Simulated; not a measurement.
# SnSe2 (P-3m1): further runs, part 2 of 2

The steps go on from the part before.

## (3) Band structure, PBE0

Input file input:

```
crystal:
  lattice:
    - [3.811, 0.0, 0.0]
    - [-1.9055, 3.3004228138, 0.0]
    - [0.0, 0.0, 6.136]
  atoms:
    - { symbol: Sn, position: [0.0, 0.0, 0.0] }
    - { symbol: Se, position: [0.6666666667, 0.3333333333, 0.751] }
    - { symbol: Se, position: [0.3333333333, 0.6666666667, 0.249] }
hamiltonian:
  xc: pbe0
  pseudopotentials: { kind: paw }
kpoints:
  mp_grid: { grid: [6, 6, 4] }
  band_path:
    path:
      - [[0.0, 0.0, 0.0], [0.5, 0.0, 0.0], [0.3333333333, 0.3333333333, 0.0], [0.0, 0.0, 0.0], [0.0, 0.0, 0.5], [0.5, 0.0, 0.5], [0.3333333333, 0.3333333333, 0.5], [0.0, 0.0, 0.5]]
      - [[0.5, 0.0, 0.5], [0.5, 0.0, 0.0]]
      - [[0.3333333333, 0.3333333333, 0.0], [0.3333333333, 0.3333333333, 0.5]]
    npoints: 4
scf:
  occupations: { method: fermi_dirac, width: 0.05 }
  n_extra_bands: 7
output:
  forces: true
  stress: true
  eigenvalues: true
  fatbands: false
```

Potentials or basis: built-in PAW.

Log:

```text
Warning: output.stress: scf.convergence.dr2_threshold = 1e-7 eV (the SCF's general default) is looser than the 3e-10 eV advised for a printed stress (1e-10 eV for each atom of the cell: 3). What an SCF threshold leaves in a stress goes as its square root, and in the free energy as the threshold itself, and one threshold admits the most on a small cell: of the crystals measured, under no hybrid functional and no lock of the moments, on runs that ended without the residual-converged pass, on stresses that held no estimate of that error, the worst erred by over 100 MPa in a component at 1e-7 eV an atom and by under 5 at 1e-10. Set scf.convergence.dr2_threshold to 3e-10 eV or tighter. The threshold is an SCF's pass mark: one that does not reach it within its budget of iterations ends unconverged, or closes short of it on a stop that the run arms, and scf.convergence.dr2_threshold's page says what that costs each kind of run
Warning: output.stress: scf.exx.energy_threshold = 1e-6 eV is looser than the 3e-8 eV advised for a stress under a hybrid functional (1e-8 eV for each atom of the cell: 3). Every SCF of the exchange loop can meet its threshold on dr2 while the loop round them stops early: no threshold on dr2 bounds what that leaves in the stress. Set scf.exx.energy_threshold to 3e-8 eV or tighter. The threshold is the loop's pass mark: a loop that does not reach it within its budget of cycles ends unconverged, and scf.exx.energy_threshold's page has the law
scf.n_extra_bands = 7 over 23 filled bands (N_el = 46.0): the run solves 30 bands
GPUs: using 1 of 1 available (devices: 1).
Engine: dft, x86_64-unknown-linux-gnu
Pseudopotentials: kind: paw
Pseudopotential: Sn, paw, valence charge 14, recommended cutoff 420 eV (normal), Sn.paw
Pseudopotential: Se, paw, valence charge 16, recommended cutoff 420 eV (normal), Se.paw
Functional definition: PBE0
[... 113 lines left out ...]
  atom   1  Sn     0.00000000     0.00000000     0.00000000
  atom   2  Se    -0.00000000    -0.00000000    -0.31140272
  atom   3  Se     0.00000000     0.00000000     0.31140272
  max |Σ_I F_I| component: 1.85e-17 eV/Å
--- Stress (GPa, compression-positive) ---
        2.118949       0.000000      -0.000000
        0.000000       2.118949       0.000000
       -0.000000       0.000000       3.629467
  P = ⅓ Tr σ = 2.6225 GPa (26.225 kbar)
--- Band table (eV; the first three rows and the last of 24) ---
  k-point 0: bands = ["-43.3213", "-43.3213", "-43.3213", "-43.3213", "-43.2841", "-43.2841", "-43.2836", "-43.2836", "-43.2681", "-43.2678", "-16.1670", "-16.1670", "-16.1030", "-16.0891", "-16.0891", "-8.1605", "-6.1838", "0.6180", "6.4796", "6.4796", "6.8527", "6.8527", "7.1968", "9.7435", "11.6758", "13.5333", "13.5333", "17.0658", "17.9217", "17.9217"]
  k-point 1: bands = ["-43.3213", "-43.3213", "-43.3213", "-43.3213", "-43.2841", "-43.2841", "-43.2837", "-43.2837", "-43.2681", "-43.2679", "-16.1671", "-16.1671", "-16.1029", "-16.0891", "-16.0891", "-8.0736", "-6.3697", "1.1027", "5.9819", "6.4176", "6.4176", "6.9449", "6.9449", "10.6034", "11.6890", "13.3741", "13.3741", "17.3595", "17.5801", "17.5801"]
  k-point 2: bands = ["-43.3213", "-43.3213", "-43.3213", "-43.3213", "-43.2839", "-43.2839", "-43.2839", "-43.2839", "-43.2681", "-43.2679", "-16.1671", "-16.1671", "-16.1029", "-16.0891", "-16.0891", "-7.9685", "-6.5672", "1.7408", "4.9208", "6.3725", "6.3725", "7.0218", "7.0218", "11.1888", "11.6566", "13.2247", "13.2247", "17.1523", "17.3267", "17.3267"]
  k-point 23: bands = ["-43.3210", "-43.3210", "-43.3210", "-43.3210", "-43.2840", "-43.2840", "-43.2839", "-43.2838", "-43.2678", "-43.2678", "-16.1940", "-16.1940", "-16.0837", "-16.0837", "-16.0690", "-5.7743", "-5.7743", "-0.8246", "2.5687", "2.5687", "3.1258", "6.8193", "6.8193", "11.3822", "13.5912", "13.5912", "15.2375", "17.2236", "18.0089", "18.0810"]
```

Wall time 84 s (1 × NVIDIA H100 80GB HBM3 with 2 threads of AMD EPYC 7R13 (Zen 3), shared host); peak memory 3 GiB.

Results:

```
Free energy             : -16969.5777 eV
Pressure                : 2.6 GPa
Largest force           : 0.311 eV/Å
Band gap on the k mesh  : 2.20 eV, indirect (least direct gap 2.55 eV)
Band gap along the path : 2.11 eV, indirect (least direct gap 2.55 eV)
```

Forces in eV/Å, atoms in the order of the input:
```
Sn   0.000  0.000  0.000
Se   0.000  0.000 -0.311
Se   0.000  0.000  0.311
```

Stress tensor (GPa, compression positive):
```
2.12 0.00 0.00
0.00 2.12 0.00
0.00 0.00 3.63
```

Levels at the corners of the path, in eV from the valence-band top:
| point | band 21 | band 22 | band 23 | band 24 | band 25 | band 26 |
| --- | --- | --- | --- | --- | --- | --- |
| Γ | -0.40 | -0.40 | -0.06 | 2.49 | 4.42 | 6.28 |
| M | -2.97 | -1.30 | -0.33 | 2.46 | 5.32 | 6.96 |
| K | -3.72 | -1.72 | -1.72 | 2.83 | 8.48 | 8.48 |
| Γ | -0.40 | -0.40 | -0.06 | 2.49 | 4.42 | 6.28 |
| A | -0.88 | -0.24 | -0.24 | 3.93 | 4.40 | 5.97 |
| L | -2.21 | -0.93 | -0.76 | 2.18 | 5.79 | 6.42 |
| H | -4.13 | -0.44 | -0.44 | 4.12 | 6.33 | 6.33 |
| A | -0.88 | -0.24 | -0.24 | 3.93 | 4.40 | 5.97 |
| L | -2.21 | -0.93 | -0.76 | 2.18 | 5.79 | 6.42 |
| M | -2.97 | -1.30 | -0.33 | 2.46 | 5.32 | 6.96 |
| K | -3.72 | -1.72 | -1.72 | 2.83 | 8.48 | 8.48 |
| H | -4.13 | -0.44 | -0.44 | 4.12 | 6.33 | 6.33 |

Caveat: the k mesh misses the band edges, so the gap on the mesh is wider than the one along the path; spin-orbit coupling is left out, which moves the levels of the heavy elements; this functional lacks dispersion, which binds the layers, so the pressure and a relaxed spacing across them are unreliable; the PAW data sets come from PBE, with cores solved anew for the run's functional, which leaves a small shift of forces and pressure; the thresholds are loose for stress.
